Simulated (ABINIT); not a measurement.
Input of an ABINIT 10.8.3 (patched build) run:

run.abi

```
pp_dirpath "./"
pseudos "Zr.GGA_PBE-JTH.xml, S.GGA_PBE-JTH.xml"

acell 3*1.0
rprim
     0.0000000000     4.9605310771     4.9605310771
     4.9605310771     0.0000000000     4.9605310771
     4.9605310771     4.9605310771     0.0000000000
ntypat 2
znucl 40 16
natom 2
typat 1 2
xcart
     0.0000000000     0.0000000000     0.0000000000
     4.9605310771     4.9605310771     4.9605310771

ecut 24.0
pawecutdg 46.0

kptopt 1
ngkpt 12 12 12
nshiftk 1
shiftk 0.0 0.0 0.0

ixc -497498
usekden 1
pawxcdev 0

nband 13
occopt 3
tsmear 0.05 eV

nstep 100
tolvrs 1.0e-7

iomode 3
prtwf 0
prtden 0
prteig 0
prtebands 0
enunit 2
```

Potentials or basis: JTH PAW PBE v2.0.

Command:

```bash
$ abinit run.abi > log 2>&1
```

(1) Estimate the pressure.

(2) Estimate the band gap on the k mesh.

Answers

(1) -2.1 GPa.

(2) none (metal or under the smearing width).

Caveat: the PAW data sets were made with another functional, which shifts forces and pressure a little.

The r2SCAN single point behind this (2 atoms in its input) took 2.1 min on one thread of Arm Neoverse V1. The host was shared with other jobs.
